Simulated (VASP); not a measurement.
Crystal: MnBr2.

```
Br Mn
1.0
     3.82000    0.00000    0.00000
    -1.91000    3.30822    0.00000
     0.00000    0.00000    6.19000
Br Mn
2 1
Direct
  0.66667 0.33333 0.75000
  0.33333 0.66667 0.25000
  0.00000 0.00000 0.00000
```

* Program: VASP 6.6.1
* Task: single point
* Functional: PBE
* Potentials or basis: VASP PAW PBE potentials, release 64 (Br, Mn_pv)
* Cutoff: 520 eV
* k mesh: 8 × 8 × 5
* Occupations: fermi-dirac, width 0.05 eV
* Spin: collinear spin, ferromagnetic start
* Starting moments: [0.0, 0.0, 4.0] μB

On this cell: pressure 1.2 GPa; largest force 0.218 eV/Å; net moment 5.00 μB per cell; site moments Br +0.11; Mn +4.43 μB; band gap on the k mesh 1.43 eV, indirect (least direct gap 1.50 eV).

The same run follows on a disturbed copy (atoms moved at random, drawn with an rms of 0.05 Å):

```xyz
3
Lattice="3.8200 0.0000 0.0000 -1.9100 3.3082 0.0000 0.0000 0.0000 6.1900" Properties=species:S:1:pos:R:3 pbc="T T T"
Br    1.9022    1.1251    4.6647
Br    0.0271    2.2574    1.5067
Mn    0.0127   -0.0251   -0.0037
```

What changes?

The energy moves by -0.3 meV/atom; pressure 2.0 GPa; largest force 0.162 eV/Å; net moment 5.00 μB per cell; site moments Br +0.11; Mn +4.42 μB; band gap on the k mesh 1.38 eV, indirect (least direct gap 1.46 eV).

Forces on the atoms (eV/Å):
```
Br   0.037 -0.051  0.019
Br  -0.040 -0.103  0.028
Mn   0.003  0.155 -0.047
```

Stress tensor (GPa, compression positive):
```
 2.00  0.02 -0.20
 0.02  1.98 -0.13
-0.20 -0.13  2.01
```

Caveats: an odd mesh through Γ misses points on the zone boundary, where band edges often lie; the cell's inner coordinates are idealised or old, which leaves forces on the atoms; this functional lacks dispersion, which binds the layers, so the pressure and a relaxed spacing across them are unreliable (some runs).

Of two timed runs behind this (PBE single point; inputs of 3 atoms), the shorter took 2 min of wall time and the longer 6.6 min, on one MPI rank of Intel Xeon Platinum 8488C (Sapphire Rapids). Launch command: `mpirun -np 1 vasp_std > vasp.out`. The hosts were shared with other jobs.
